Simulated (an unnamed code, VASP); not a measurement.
# InAs: VASP beside the unnamed code

File INCAR:

```
SYSTEM = InAs
  ALGO = Normal
  EDIFF = 1E-7
  ENCUT = 520
  GGA = PS
  ISIF = 2
  ISMEAR = -1
  LASPH = .True.
  LCHARG = .True.
  LELF = .True.
  LREAL = .False.
  LVHAR = .True.
  LWAVE = .False.
  NBANDS = 26
  NELM = 100
  PREC = Accurate
  SIGMA = 0.05
```

Contents of KPOINTS:

```
k-points
0
Gamma
  7 7 4
  0 0 0
```

Contents of POSCAR:

```
InAs
1.0
    4.3113997005      0.0000000000      0.0000000000
   -2.1556998503      3.7337816665      0.0000000000
    0.0000000000      0.0000000000      7.0887855800
In As
2 2
Direct
    0.3333333333      0.6666666667      0.0005881400
    0.6666666667      0.3333333333      0.5005881400
    0.3333333333      0.6666666667      0.3749118600
    0.6666666667      0.3333333333      0.8749118600
```

Contents of input.yaml:

```yaml
crystal:
  lattice:
    - [4.3113997005, 0.0, 0.0]
    - [-2.1556998503, 3.7337816665, 0.0]
    - [0.0, 0.0, 7.08878558]
  atoms:
    - { symbol: In, position: [0.3333333333, 0.6666666667, 0.00058814] }
    - { symbol: In, position: [0.6666666667, 0.3333333333, 0.50058814] }
    - { symbol: As, position: [0.3333333333, 0.6666666667, 0.37491186] }
    - { symbol: As, position: [0.6666666667, 0.3333333333, 0.87491186] }
hamiltonian:
  xc: pbesol
  pseudopotentials: { kind: paw }
kpoints:
  mp_grid: { grid: [7, 7, 4] }
scf:
  occupations: { method: fermi_dirac, width: 0.05 }
output:
  forces: true
  stress: true
  eigenvalues: true
```

Measurements of this composition are mostly on another form, of space group No. 216.

Alike in both runs: task single point; functional PBEsol; k mesh 7 × 7 × 4; occupations fermi-dirac, width 0.05 eV; no spin polarisation.

|  | VASP | unnamed code |
| --- | --- | --- |
| version | VASP 6.6.1 | unnamed code |
| potentials or method | VASP PAW PBE potentials, release 64 (In_d, As) | unnamed-code PAW |
| plane-wave cutoff (eV) | 520 | 420 |
| valence electrons in the cell | 36 | 56 |

|  | VASP | unnamed code | unnamed code less VASP |
| --- | --- | --- | --- |
| gap on the k mesh at the Fermi level (eV) | none | none | - |
| pressure (GPa) | -0.6 | -0.6 | -0.08 |
| largest component of the traceless stress (GPa) | 0.06 | 0.07 | +0.002 |

A gap of «none» marks a metal or a gap that the smearing closes. The two sets of potentials don't hold the same shells in valence.

Caveats: this crystal is a semiconductor, whose small gap the functional closes, so the metal is an error of the method; the PAW data sets were made with another functional, which shifts forces and pressure a little (VASP); the PAW data sets come from PBE, with cores solved anew for the run's functional, which leaves a small shift of forces and pressure (unnamed code).

Cost of the runs:

|  | VASP | unnamed code |
| --- | --- | --- |
| wall time | not given | 7.8 s |
| run on | 1 core | 1 thread |
| processor | AMD EPYC 9R45 (Zen 5) | Intel Xeon at 2.3 GHz |
| launch command | `mpirun -np 1 vasp_std > vasp.out` | `dft run input.yaml --threads 1 --pin off --max-ram 3584MiB --backend cpu --events-out ev --progress --plain --runs-dir out` |

Each time is that of a single run on a shared host, so it is rough. A time includes anything else that the run computed. The unnamed code was a development build.
